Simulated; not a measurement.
Input, command and steps of a relaxation.

```yaml
crystal:
  lattice:
    - [2.3434706247, 1.353003396, 5.0739449179]
    - [-2.3434706247, 1.353003396, 5.0739449179]
    - [0.0, -2.706006792, 5.0739449179]
  atoms:
    - { symbol: Mg, position: [0.0, 0.0, 0.0] }
    - { symbol: Mg, position: [0.5, 0.5, 0.5] }
    - { symbol: C, position: [0.25, 0.25, 0.25] }
    - { symbol: C, position: [0.75, 0.75, 0.75] }
    - { symbol: O, position: [0.5260306041, 0.9739693959, 0.25] }
    - { symbol: O, position: [0.25, 0.5260306041, 0.9739693959] }
    - { symbol: O, position: [0.9739693959, 0.25, 0.5260306041] }
    - { symbol: O, position: [0.4739693959, 0.0260306041, 0.75] }
    - { symbol: O, position: [0.75, 0.4739693959, 0.0260306041] }
    - { symbol: O, position: [0.0260306041, 0.75, 0.4739693959] }
basis:
  ecutwfc: 420
kpoints:
  mp_grid: { grid: [6, 6, 6] }
hamiltonian:
  xc: pbe
  dispersion: d3bj
scf:
  occupations: { method: gaussian, width: 0.02 }
output:
  forces: true
  stress: true
  eigenvalues: true
relax:
  adjacent_minimum: "off"
  f_tol: 0.005
  max_steps: 50
  cell: { stress_tol: 0.05 }
```

```bash
dft run input.yaml --threads 2 --pin off --max-ram 5120MiB --backend cpu --events-out ev --progress --plain --runs-dir out
```

Method: DFT PBE+D3(BJ), scalar-relativistic, plane waves, PAW.

Of 7 frames 6 are shown, positions in Å and forces in eV/Å; the SCF threshold varies from step to step. Steps run on the plane waves of an earlier cell, with a Pulay correction in the pressure. The basis is chosen afresh for the last frame, the zero of the energies, and at times for earlier ones too; energy and pressure step there, also at an unchanged geometry.

```xyz
10
Lattice="2.3435 1.3530 5.0739 -2.3435 1.3530 5.0739 0.0000 -2.7060 5.0739" Properties=species:S:1:pos:R:3:forces:R:3 pbc="T T T" step=1 free_energy_over_end_meV_per_atom=1.73 pressure_GPa=-2.32
Mg    0.0000    0.0000    0.0000    0.0000    0.0000    0.0000
Mg    0.0000    0.0000    7.6109    0.0000    0.0000    0.0000
C     0.0000    0.0000    3.8055    0.0000    0.0000    0.0000
C     0.0000    0.0000   11.4164    0.0000    0.0000    0.0000
O    -1.0497    1.3530    8.8794    0.0041    0.0000    0.0000
O    -0.6469   -1.5856    8.8794   -0.0020    0.0035    0.0000
O     1.6966    0.2326    8.8794   -0.0020   -0.0035    0.0000
O     1.0497   -1.3530    6.3424   -0.0041    0.0000    0.0000
O     0.6469    1.5856    6.3424    0.0020   -0.0035    0.0000
O    -1.6966   -0.2326    6.3424    0.0020    0.0035    0.0000
10
Lattice="2.3398 1.3509 5.0253 -2.3398 1.3509 5.0253 0.0000 -2.7018 5.0253" Properties=species:S:1:pos:R:3:forces:R:3 pbc="T T T" step=2 free_energy_over_end_meV_per_atom=-0.18 pressure_GPa=-1.05
Mg    0.0000    0.0000    0.0000    0.0000    0.0000    0.0000
Mg    0.0000    0.0000    7.5379    0.0000    0.0000    0.0000
C     0.0000    0.0000    3.7690    0.0000    0.0000    0.0000
C     0.0000    0.0000   11.3069    0.0000    0.0000    0.0000
O    -1.0472    1.3509    8.7942    0.0184    0.0000    0.0000
O    -0.6463   -1.5824    8.7942   -0.0092    0.0160    0.0000
O     1.6935    0.2315    8.7942   -0.0092   -0.0160    0.0000
O     1.0472   -1.3509    6.2816   -0.0184    0.0000    0.0000
O     0.6463    1.5824    6.2816    0.0092   -0.0160    0.0000
O    -1.6935   -0.2315    6.2816    0.0092    0.0160    0.0000
10
Lattice="2.3310 1.3458 5.0146 -2.3310 1.3458 5.0146 0.0000 -2.6916 5.0146" Properties=species:S:1:pos:R:3:forces:R:3 pbc="T T T" step=3 free_energy_over_end_meV_per_atom=-0.97 pressure_GPa=0.09
Mg    0.0000    0.0000    0.0000    0.0000    0.0000    0.0000
Mg    0.0000    0.0000    7.5219    0.0000    0.0000    0.0000
C     0.0000    0.0000    3.7610    0.0000    0.0000    0.0000
C     0.0000    0.0000   11.2829    0.0000    0.0000    0.0000
O    -1.0393    1.3458    8.7756    0.0097    0.0000    0.0000
O    -0.6459   -1.5730    8.7756   -0.0048    0.0084    0.0000
O     1.6852    0.2271    8.7756   -0.0048   -0.0084    0.0000
O     1.0393   -1.3458    6.2683   -0.0097    0.0000    0.0000
O     0.6459    1.5730    6.2683    0.0048   -0.0084    0.0000
O    -1.6852   -0.2271    6.2683    0.0048    0.0084    0.0000
10
Lattice="2.3315 1.3461 5.0144 -2.3315 1.3461 5.0144 0.0000 -2.6922 5.0144" Properties=species:S:1:pos:R:3:forces:R:3 pbc="T T T" step=4 free_energy_over_end_meV_per_atom=-0.95 pressure_GPa=0.00
Mg    0.0000    0.0000    0.0000    0.0000    0.0000    0.0000
Mg    0.0000    0.0000    7.5217    0.0000    0.0000    0.0000
C     0.0000    0.0000    3.7608    0.0000    0.0000    0.0000
C     0.0000    0.0000   11.2825    0.0000    0.0000    0.0000
O    -1.0396    1.3461    8.7753    0.0011    0.0000    0.0000
O    -0.6460   -1.5734    8.7753   -0.0006    0.0010    0.0000
O     1.6856    0.2273    8.7753   -0.0006   -0.0010    0.0000
O     1.0396   -1.3461    6.2681   -0.0011    0.0000    0.0000
O     0.6460    1.5734    6.2681    0.0006   -0.0010    0.0000
O    -1.6856   -0.2273    6.2681    0.0006    0.0010    0.0000
10
Lattice="2.3315 1.3461 5.0144 -2.3315 1.3461 5.0144 0.0000 -2.6922 5.0144" Properties=species:S:1:pos:R:3:forces:R:3 pbc="T T T" step=5 free_energy_over_end_meV_per_atom=0.02 pressure_GPa=-0.19
Mg    0.0000    0.0000    0.0000    0.0000    0.0000    0.0000
Mg    0.0000    0.0000    7.5217    0.0000    0.0000    0.0000
C     0.0000    0.0000    3.7608    0.0000    0.0000    0.0000
C     0.0000    0.0000   11.2825    0.0000    0.0000    0.0000
O    -1.0396    1.3461    8.7753    0.0019    0.0000    0.0000
O    -0.6460   -1.5734    8.7753   -0.0010    0.0017    0.0000
O     1.6856    0.2273    8.7753   -0.0010   -0.0017    0.0000
O     1.0396   -1.3461    6.2681   -0.0019    0.0000    0.0000
O     0.6460    1.5734    6.2681    0.0010   -0.0017    0.0000
O    -1.6856   -0.2273    6.2681    0.0010    0.0017    0.0000
10
Lattice="2.3310 1.3458 5.0073 -2.3310 1.3458 5.0073 0.0000 -2.6916 5.0073" Properties=species:S:1:pos:R:3:forces:R:3 pbc="T T T" step=7 free_energy_over_end_meV_per_atom=0.00 pressure_GPa=-0.01
Mg    0.0000    0.0000    0.0000    0.0000    0.0000    0.0000
Mg    0.0000    0.0000    7.5109    0.0000    0.0000    0.0000
C     0.0000    0.0000    3.7555    0.0000    0.0000    0.0000
C     0.0000    0.0000   11.2664    0.0000    0.0000    0.0000
O    -1.0392    1.3458    8.7627   -0.0008    0.0000    0.0000
O    -0.6459   -1.5729    8.7627    0.0004   -0.0007    0.0000
O     1.6851    0.2271    8.7627    0.0004    0.0007    0.0000
O     1.0392   -1.3458    6.2591    0.0008    0.0000    0.0000
O     0.6459    1.5729    6.2591   -0.0004    0.0007    0.0000
O    -1.6851   -0.2271    6.2591   -0.0004   -0.0007    0.0000
```

It took 22 s on 2 threads of Arm Neoverse V2, with other jobs on the host, peak memory 0.44 GiB.